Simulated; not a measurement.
# PH3O4 — ¹⁷O NMR of the central transition

Cell: a computed structure from the Materials Project (it need not be an observed phase), atoms as given.

Space group P2_1/c (No. 14); a = 5.8960, b = 4.9598, c = 11.1034 Å, β = 96.64°.

| site | Wyckoff | site symmetry | x | y | z |
| --- | --- | --- | --- | --- | --- |
| H1 | 4e | 1 | 0.2373 | 0.9548 | 0.0103 |
| H5 | 4e | 1 | 0.8583 | 0.4445 | 0.1734 |
| H9 | 4e | 1 | 0.4663 | 0.6030 | 0.1819 |
| P | 4e | 1 | 0.2036 | 0.2858 | 0.1406 |
| O17 | 4e | 1 | 0.2711 | 0.1480 | 0.0220 |
| O21 | 4e | 1 | 0.9378 | 0.3135 | 0.1197 |
| O25 | 4e | 1 | 0.2871 | 0.1330 | 0.2556 |
| O29 | 4e | 1 | 0.3063 | 0.5753 | 0.1366 |

One atom of each set is listed.

All values are calculated (DFT, r2SCAN, plane waves and PAW, scalar-relativistic, 500 eV cutoff, Γ-centred 4×5×2 k-points, Fermi–Dirac smearing 0.02 eV), not measured.

¹⁷O has I = 5/2 and Q = -25.58 mb (Pyykkö 2018); at 23.5 T its Larmor frequency is ν₀ = 135.7 MHz. Only the quadrupole interaction is simulated: positions count from each site's isotropic chemical shift, and J coupling is left out, as are shift anisotropy and dipolar coupling, which fast spinning averages.

Problem. Give C_Q, η, the quadrupolar product P_Q = |C_Q|(1 + η²/3)^½, the second-order isotropic shift and the breadth of the pattern (fast magic-angle spinning) for each O site.

Solution. 

| site | first shell | C_Q (MHz) | η | P_Q (MHz) | δ_QIS (ppm) | breadth (kHz) |
| --- | --- | --- | --- | --- | --- | --- |
| O17 | 1 H at 0.98 Å, 1 P at 1.57 Å, angle 118° | -8.40 | 0.77 | 9.20 | -27.6 | 8.52 |
| O21 | 1 H at 1.03 Å, 1 P at 1.56 Å, angle 119° | -7.41 | 0.80 | 8.17 | -21.7 | 6.69 |
| O25 | 1 P at 1.52 Å; also 2 H at 1.54 Å | -5.63 | 0.47 | 5.84 | -11.1 | 3.50 |
| O29 | 1 H at 1.03 Å, 1 P at 1.56 Å, angle 117° | -7.37 | 0.76 | 8.05 | -21.1 | 6.53 |

δ_QIS = −(ν_Q²/30ν₀²)[I(I+1) − 3/4](1 + η²/3) × 10⁶ ppm with ν_Q = 3|C_Q|/[2I(2I−1)]; it falls as 1/B₀² in ppm, and the breadth as 1/B₀ in kHz.

At O25 V_zz points along its bond to P (within 1°).

The largest force is 0.7 eV/Å, so the atoms aren't at the calculated equilibrium and relaxing them would move these values.

Timing: the run behind this (32 atoms in its input) took 2.1 min of wall time on one thread of Arm Neoverse V1. The command was `dft run input.yaml --threads 1 --pin off --max-ram 2560MiB --backend cpu --events-out ev --progress --plain --runs-dir out`. The host was shared with other jobs. The program was a development build.
